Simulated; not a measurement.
# LaSb (Fm-3m): single point with PBE0

Aim: the single point of LaSb with PBE0.

Program: an electronic-structure code. These are calculated values, not measurements. Logs are shortened: lines on timing, memory, paths and dates and some standing lists are left out, and cuts for length are marked.

## (1) The structure

Symmetry: Fm-3m, No. 225, cubic system. Conventional cell: a = 6.490 Å, b = 6.490 Å, c = 6.490 Å, α = 90.00°, β = 90.00°, γ = 90.00°. Around La (site symmetry m-3m) lie 6 Sb at 3.25 Å. Sb (site symmetry m-3m) is surrounded by 6 La at 3.25 Å.

## (2) Single point, PBE0

input reads:

```
crystal:
  lattice:
    - [0.0, 3.245, 3.245]
    - [3.245, 0.0, 3.245]
    - [3.245, 3.245, 0.0]
  atoms:
    - { symbol: La, position: [0.0, 0.0, 0.0] }
    - { symbol: Sb, position: [0.5, 0.5, 0.5] }
hamiltonian:
  xc: pbe0
  pseudopotentials: { kind: paw }
kpoints:
  mp_grid: { grid: [6, 6, 6] }
scf:
  occupations: { method: fermi_dirac, width: 0.05 }
output:
  forces: true
  stress: true
  eigenvalues: true
```

Potentials or basis: built-in PAW.

Log:

```text
Warning: output.stress: scf.convergence.dr2_threshold = 1e-7 eV (the SCF's general default) is looser than the 2e-10 eV advised for a printed stress (1e-10 eV for each atom of the cell: 2). What an SCF threshold leaves in a stress goes as its square root, and in the free energy as the threshold itself, and one threshold admits the most on a small cell: of the crystals measured, under no hybrid functional and no lock of the moments, on runs that ended without the residual-converged pass, on stresses that held no estimate of that error, the worst erred by over 100 MPa in a component at 1e-7 eV an atom and by under 5 at 1e-10. Set scf.convergence.dr2_threshold to 2e-10 eV or tighter. The threshold is an SCF's pass mark: one that does not reach it within its budget of iterations ends unconverged, or closes short of it on a stop that the run arms, and scf.convergence.dr2_threshold's page says what that costs each kind of run
Warning: output.stress: scf.exx.energy_threshold = 1e-6 eV is looser than the 2e-8 eV advised for a stress under a hybrid functional (1e-8 eV for each atom of the cell: 2). Every SCF of the exchange loop can meet its threshold on dr2 while the loop round them stops early: no threshold on dr2 bounds what that leaves in the stress. Set scf.exx.energy_threshold to 2e-8 eV or tighter. The threshold is the loop's pass mark: a loop that does not reach it within its budget of cycles ends unconverged, and scf.exx.energy_threshold's page has the law
GPUs: using 1 of 1 available (devices: 1).
Engine: dft, x86_64-unknown-linux-gnu
Pseudopotentials: kind: paw
Pseudopotential: La, paw, valence charge 11, recommended cutoff 420 eV (normal), La.paw
Pseudopotential: Sb, paw, valence charge 15, recommended cutoff 420 eV (normal), Sb.paw
Functional definition: PBE0
  parameter a = 0.25
  parameter kappa = 0.804
  parameter beta = 0.06672455060314922
  exchange = (1 - a)*pbe_x(kappa = kappa, mu = beta*pi^2/3) + a*exact_x
  correlation = pbe_c(beta = beta)
device memory: the entry about to start is reckoned to put 0.6 GiB on a device that reports 63.8 GiB free (of which the cap on the GPU budget leaves the run 18.0 GiB)
GPU FFT provider: cuFFT
GPU libraries: cuBLAS 13.8.2, cuFFT 12.4.0, cuSOLVER 12.3.4
Crystal: 2 atoms, lattice volume = 68.340 Å³
Basis set: ecut = 420 eV, 1363 PW (Γ), exchange–correlation on 64×64×64 points (8 copies of the dense FFT grid, shifted against one another)
Bands: 17, of which v1, the nominal top of the filled ones, is band 13 counted from 1 (12 counted from 0)
Symmetry: 48 space group operations
Space group: Fm-3m (ITA 225), of the structure as read, at distance tolerance 4.1e-5 Å
k-points: 16 of 216
Non-local potential: La, projectors of the file, l = 0: 3, l = 1: 2, l = 2: 2, l = 3: 3
Non-local potential: Sb, projectors of the file, l = 0: 2, l = 1: 2, l = 2: 2, l = 3: 2
PAW form: soft (Blöchl's): semilocal exchange-correlation on the pseudo side does not see the compensation charge
PAW frozen core: La, regenerated for the run's functional, and the local potential with it (the file was generated under x = pbe(κ = 0.804, μ = 0.2195149727645171), c = pbe(β = 0.06672455060314922))
PAW frozen core: Sb, regenerated for the run's functional, and the local potential with it (the file was generated under x = pbe(κ = 0.804, μ = 0.2195149727645171), c = pbe(β = 0.06672455060314922))
PAW one-centre angular grid: La, 590 points (default); XC on 64 Gauss nodes
PAW one-centre angular grid: Sb, 590 points (default); XC on 64 Gauss nodes
Initial density: superposition of atomic densities (neutral atoms: chi_scale 0, normalization atom), corrected by the library's trained network
Initial wavefunctions: pseudopotential atomic-orbital guess
GPU buffer pool allocated for 32768 grid points (all kernels)
GPU transforms: local potential and band sums: pruned to the plane-wave sphere, on 30×32×32
Functional: x = pbe(κ = 0.804, μ = 0.2195149727645171), c = pbe(β = 0.06672455060314922), warm-up for x = 0.75 pbe(κ = 0.804, μ = 0.2195149727645171) + 0.25 exact, c = pbe(β = 0.06672455060314922)
SCF iter   1: F=—  HF=-12737.123456 eV  |F-HF|=—  |Δ(HF+E_count)|=         —  Δρ=1.52e-3  dr2=2.96e-3  ethr=1.77e-3  ⟨swp⟩=6.0  Hψ=1266  notcnv=0
preconditioner: auto → none  [insulator: Δε(μ)=0.215 eV  Ē_g=10.672 eV  σ=0.050 eV  W_gap=0.77  n_scr=14 (ndim 8)  ℏωp=16.8 eV  f_vac=0.000  D(μ)=0.32/eV (n_scr^D=0)]
SCF iter   2: F=—  HF=-12737.124193 eV  |F-HF|=—  |Δ(HF+E_count)|=   7.36e-4  Δρ=6.64e-4  dr2=5.86e-4  ethr=1.14e-5  ⟨swp⟩=6.4  Hψ=1061  notcnv=0
iter 3 solved again at ethr=9.38e-8 eV; its pass at ethr=2.25e-6 eV (dr2=2.44e-5 eV) is discarded
SCF iter   3: F=—  HF=-12737.124091 eV  |F-HF|=—  |Δ(HF+E_count)|=   1.01e-4  Δρ=2.79e-4  dr2=2.61e-5  ethr=9.38e-8  ⟨swp⟩=3.9  Hψ=1336  notcnv=0
SCF iter   4: F=—  HF=-12737.124135 eV  |F-HF|=—  |Δ(HF+E_count)|=   4.39e-5  Δρ=6.82e-5  dr2=1.14e-6  ethr=9.38e-8  ⟨swp⟩=3.8  Hψ=640  notcnv=0
SCF iter   5: F=—  HF=-12737.124139 eV  |F-HF|=—  |Δ(HF+E_count)|=   3.86e-6  Δρ=1.39e-5  dr2=5.97e-8  ethr=4.38e-9  ⟨swp⟩=5.1  Hψ=676  notcnv=0
SCF iter   6: F=—  HF=-12737.124139 eV  |F-HF|=—  |Δ(HF+E_count)|=   1.59e-7  Δρ=1.67e-6  dr2=1.68e-9  ethr=2.30e-10  ⟨swp⟩=5.1  Hψ=785  notcnv=0
SCF iter   7: F=-12737.124139 eV  HF=-12737.124139 eV  |F-HF|=1.24e-10  |Δ(HF+E_count)|=  5.98e-10  Δρ=4.78e-7  dr2=1.75e-10  ethr=6.46e-12  ⟨swp⟩=5.4  Hψ=845  notcnv=0
SCF 1 converged in 7 iterations: F = -12737.124139 eV  dr2 = 1.75e-10
device memory: the entry about to start is reckoned to put 1.2 GiB on a device that reports 62.7 GiB free (of which the cap on the GPU budget leaves the run 18.0 GiB)
GPU FFT provider: cuFFT
GPU libraries: cuBLAS 13.8.2, cuFFT 12.4.0, cuSOLVER 12.3.4
Initial density: handed on by an earlier stage of this run
Initial wavefunctions: those handed on with the density
GPU buffer pool allocated for 32768 grid points (all kernels)
GPU transforms: local potential and band sums: pruned to the plane-wave sphere, on 30×32×32
Functional: x = 0.75 pbe(κ = 0.804, μ = 0.2195149727645171) + 0.25 exact, c = pbe(β = 0.06672455060314922)
Exchange kernel: α = 0.2500, full range, Wigner–Seitz truncation, v(0) = 20860.7877 eV·Å³, q-mesh 6×6×6, nearest image of the exchange supercell L = 27.53 Å, pair-density grid 18×18×18, without the augmentation charges, whose exchange is taken in its separable form by FFT convolution over the k-point mesh (sized by the pseudopotential files, 27×27×27 at the most), smooth part of the exact exchange by density-matrix convolution in up to 5.25 GiB of GPU memory as planned if the GPU has room (build and FFT work areas not counted)
Frozen-core exchange: fock
iter 1 solved again at ethr=5.56e-5 eV; its pass at ethr=1.00e-1 eV (dr2=1.44e-2 eV) is discarded
SCF iter   1: F=—  HF=-12744.340494 eV  |F-HF|=—  |Δ(HF+E_count)|=         —  Δρ=6.21e-3  dr2=6.03e-2  ethr=5.56e-5  ⟨swp⟩=10.4  Hψ=1781  notcnv=0
eigensolver tolerance schedule calibrated: the retry pair's looser diagonalisation under-reported the residual by θ = 0.75 (0.23/decade); ethr = c·dr2/N_el runs at the constant in force after the calibration composes with the one it found (an armed cap, an earlier calibration), c = 1.9e-2
preconditioner: auto → none  [insulator: Δε(μ)=0.561 eV  Ē_g=8.026 eV  σ=0.050 eV  W_gap=0.99  n_scr=14 (ndim 8)  ℏωp=12.7 eV  f_vac=0.000  D(μ)=0.01/eV (n_scr^D=0)]
SCF iter   2: F=—  HF=-12744.336476 eV  |F-HF|=—  |Δ(HF+E_count)|=   4.02e-3  Δρ=1.77e-3  dr2=2.34e-3  ethr=4.17e-5  ⟨swp⟩=6.9  Hψ=1013  notcnv=0  defer=5
SCF iter   3: F=—  HF=-12744.337259 eV  |F-HF|=—  |Δ(HF+E_count)|=   7.83e-4  Δρ=9.93e-4  dr2=4.88e-4  ethr=1.27e-6  ⟨swp⟩=6.4  Hψ=1098  notcnv=0  defer=8
SCF iter   4: F=-12744.337825 eV  HF=-12744.337828 eV  |F-HF|=3.22e-6  |Δ(HF+E_count)|=   5.69e-4  Δρ=1.94e-4  dr2=2.45e-5  ethr=2.29e-7  ⟨swp⟩=7.2  Hψ=1077  notcnv=0  defer=1
SCF 2 stopped early in 4 iterations: F = -12744.337825 eV  dr2 = 2.45e-5
hybrid outer 1: dexx = +2.882e-2 eV, tail = 9.88e-5 eV
GPU FFT provider: cuFFT
GPU libraries: cuBLAS 13.8.2, cuFFT 12.4.0, cuSOLVER 12.3.4
GPU buffer pool allocated for 32768 grid points (all kernels)
GPU transforms: local potential and band sums: pruned to the plane-wave sphere, on 30×32×32
Exchange kernel: α = 0.2500, full range, Wigner–Seitz truncation, v(0) = 20860.7877 eV·Å³, q-mesh 6×6×6, nearest image of the exchange supercell L = 27.53 Å, pair-density grid 18×18×18, without the augmentation charges, whose exchange is taken in its separable form by FFT convolution over the k-point mesh (sized by the pseudopotential files, 27×27×27 at the most), smooth part of the exact exchange by density-matrix convolution in up to 5.25 GiB of GPU memory as planned if the GPU has room (build and FFT work areas not counted)
Frozen-core exchange: fock
SCF iter   1: F=—  HF=-12744.337109 eV  |F-HF|=—  |Δ(HF+E_count)|=         —  Δρ=4.19e-5  dr2=1.78e-6  ethr=1.90e-6  ⟨swp⟩=8.6  Hψ=854  notcnv=0
preconditioner: auto → none  [insulator: Δε(μ)=0.568 eV  Ē_g=7.578 eV  σ=0.050 eV  W_gap=0.99  n_scr=14 (ndim 8)  ℏωp=12.7 eV  f_vac=0.000  D(μ)=0.00/eV (n_scr^D=0)]
SCF iter   2: F=—  HF=-12744.337112 eV  |F-HF|=—  |Δ(HF+E_count)|=   3.20e-6  Δρ=2.60e-5  dr2=5.55e-7  ethr=5.85e-9  ⟨swp⟩=6.7  Hψ=1039  notcnv=0  defer=10
SCF iter   3: F=—  HF=-12744.337112 eV  |F-HF|=—  |Δ(HF+E_count)|=   1.71e-7  Δρ=7.47e-6  dr2=6.58e-8  ethr=2.00e-9  ⟨swp⟩=6.6  Hψ=927  notcnv=0  defer=7
SCF iter   4: F=-12744.337112 eV  HF=-12744.337112 eV  |F-HF|=4.73e-11  |Δ(HF+E_count)|=   2.01e-8  Δρ=7.42e-7  dr2=3.52e-10  ethr=2.27e-10  ⟨swp⟩=6.8  Hψ=935  notcnv=0  defer=13
SCF 3 converged in 4 iterations: F = -12744.337112 eV  dr2 = 3.52e-10
  Residual-converged pass: ⟨swp⟩=3.4  Hψ=675  notcnv=0  max |occ|·‖R‖ = 2.4e-6 eV (tolerance 2.4e-6 eV)  dr2=4.18e-10  dr2_onsite=2.77e-11  max |Δocc| = 2.6e-13
hybrid outer 2: dexx = +3.762e-6 eV, tail = 1.96e-8 eV, Δε = 5.78e-3 eV (about 1.35e-4 eV left of the loop's levels)
hybrid SCF converged: 2 outer / 8 inner (+7 warm-up), last move |dexx| = 3.76e-6 eV, tail = 1.96e-8 eV
Stability not checked: this state was not tested for a lower state beside it, because the functional holds exact exchange (a hybrid, or Hartree-Fock), whose exchange loop this test does not read (fock_operator; see scf.lower_state_search)
Free energy (F): -12744.337112 eV
Frozen-core exchange: fock
Harris-Foulkes:  -12744.337112 eV  (|F-HF|=4.73e-11)
Internal energy: -12744.337032 eV  (E = F + TS)
E sigma→0 (E₀):  -12744.337072 eV
Entropy (-TS):   -0.000080 eV (-0.040 meV/atom)
Fermi energy:    9.641488 eV
--- Per-component energies (eV) ---
  E_band       = -268.681802
  E_kinetic    = 398.988498
  E_local      = -2061.578914  (includes V_loc(G=0)·N_el)
  E_nonlocal   = 456.670451
  E_hartree    = 899.332958
  E_xc         = -214.972569
  E_vxc        = -189.401464  (∫ρ·V_xc dr)
  E_exx        = -73.126455  (= α·E_x^exact, valence–valence)
  E_paw        = -9990.706226  (= ΣΔE_a)
  E_vpaw       = -525.774205  (= ΣTr[D̂ρ^β])
  E_aug_tail   = -0.000002  (compensation charges beyond the density's cutoff)
  E_ewald      = -2158.808750
  E_core_change = -0.136018  (= ΣΔE_core)
  E_smearing   = -0.000080  (= −TS)
  E_closure    = -0.000006  (closes the sum)
  Σ components = -12744.337112   (vs F -12744.337112, Δ=1.82e-12)
--- Forces (eV/Å), atoms counted from 1 ---
  atom   1  La     0.00000000     0.00000000     0.00000000
  atom   2  Sb     0.00000000    -0.00000000    -0.00000000
  max |Σ_I F_I| component: 2.12e-28 eV/Å
--- Stress (GPa, compression-positive) ---
        1.236285       0.000000      -0.000000
        0.000000       1.236285      -0.000000
        0.000000      -0.000000       1.236285
  P = ⅓ Tr σ = 1.2363 GPa (12.363 kbar)
--- Band table (eV; the first three rows and the last of 16) ---
  k-point 0: bands = ["-26.1809", "-20.8192", "-20.8192", "-20.7913", "-20.7913", "-20.7913", "-8.6401", "-8.6401", "-8.6401", "-0.9435", "9.9341", "9.9341", "9.9341", "11.5007", "11.5007", "11.5007", "12.1035"]
  k-point 1: bands = ["-26.1756", "-20.8195", "-20.8195", "-20.7910", "-20.7908", "-20.7908", "-8.7450", "-8.6411", "-8.6411", "-0.6089", "8.0775", "8.6186", "8.6186", "11.8291", "11.9136", "11.9136", "13.2621"]
  k-point 2: bands = ["-26.1648", "-20.8202", "-20.8202", "-20.7907", "-20.7898", "-20.7898", "-8.9418", "-8.6430", "-8.6430", "0.1504", "6.1605", "7.5480", "7.5480", "12.3283", "12.8583", "12.8583", "14.1535"]
  k-point 15: bands = ["-26.1560", "-20.8185", "-20.8112", "-20.7913", "-20.7888", "-20.7875", "-8.8854", "-8.7975", "-8.7636", "0.0014", "7.2516", "7.4283", "7.7206", "11.5006", "13.4438", "13.8012", "14.1631"]
```

It took 42 s on 1 × NVIDIA H100 80GB HBM3 with 2 threads of AMD EPYC 7R13 (Zen 3), shared host; peak memory 3 GiB.

Results:

```
Free energy            : -12744.3371 eV
Pressure               : 1.2 GPa
Band gap on the k mesh : none (metal or under the smearing width)
```

Levels at points of the mesh, in eV from the Fermi level:
```tsv
k point	band 11	band 12	band 13	band 14	band 15	band 16
(0.00, 0.00, 0.00)	0.29	0.29	0.29	1.86	1.86	1.86
(0.00, 0.00, -0.50)	-4.31	-2.46	-2.46	3.41	4.19	4.19
(0.00, -0.50, -0.50)	-2.45	-0.82	-0.82	-0.27	3.55	4.49
```

Caveat: the magnetic or orbital state may not be the lowest; the PAW data sets come from PBE, with cores solved anew for the run's functional, which leaves a small shift of forces and pressure; the thresholds are loose for stress. The run has no spin-orbit coupling, so splittings on La, Sb are missing.
